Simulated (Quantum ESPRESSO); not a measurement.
LuTe:

```
Lu Te
1.0
     0.00000    2.98050    2.98050
     2.98050    0.00000    2.98050
     2.98050    2.98050    0.00000
Lu Te
1 1
Direct
  0.00000 0.00000 0.00000
  0.50000 0.50000 0.50000
```

```yaml
Program: Quantum ESPRESSO 7.5
Task: single point
Functional: PBE
Potentials_or_basis: SSSP 1.3 efficiency PBE
Cutoff: 748 eV
Density_cutoff: 5987 eV
k_mesh: 8 × 8 × 8
Occupations: fermi-dirac, width 0.05 eV
Spin: no spin polarisation
```

On this cell: pressure 3.2 GPa; largest force zero by symmetry; band gap on the k mesh none (metal or under the smearing width).

The same run follows on a disturbed copy (atoms moved at random, drawn with an rms of 0.05 Å):

```
Lu Te
1.0
     0.00000    2.98050    2.98050
     2.98050    0.00000    2.98050
     2.98050    2.98050    0.00000
Lu Te
1 1
Direct
  0.99292 0.99845 0.01098
  0.49355 0.50830 0.50831
```

What changes?

The energy (extrapolated to zero smearing) moves by +2.4 meV/atom; pressure 3.1 GPa; largest force 0.249 eV/Å; band gap on the k mesh none (metal or under the smearing width).

Forces on the atoms (eV/Å):
```
Lu   0.139 -0.039  0.203
Te  -0.139  0.039 -0.203
```

Stress tensor (GPa, compression positive):
```
 3.09  0.00 -0.02
 0.00  3.04  0.00
-0.02  0.00  3.16
```

Of two timed runs behind this (PBE single point; inputs of 2 atoms), the shorter needed 74 s of wall time and the longer 5.5 min, on one thread of Arm Neoverse V1. Launch command of the longer: `OMP_NUM_THREADS=1 pw.x -in pw.in > pw.out`. The hosts were shared with other jobs.
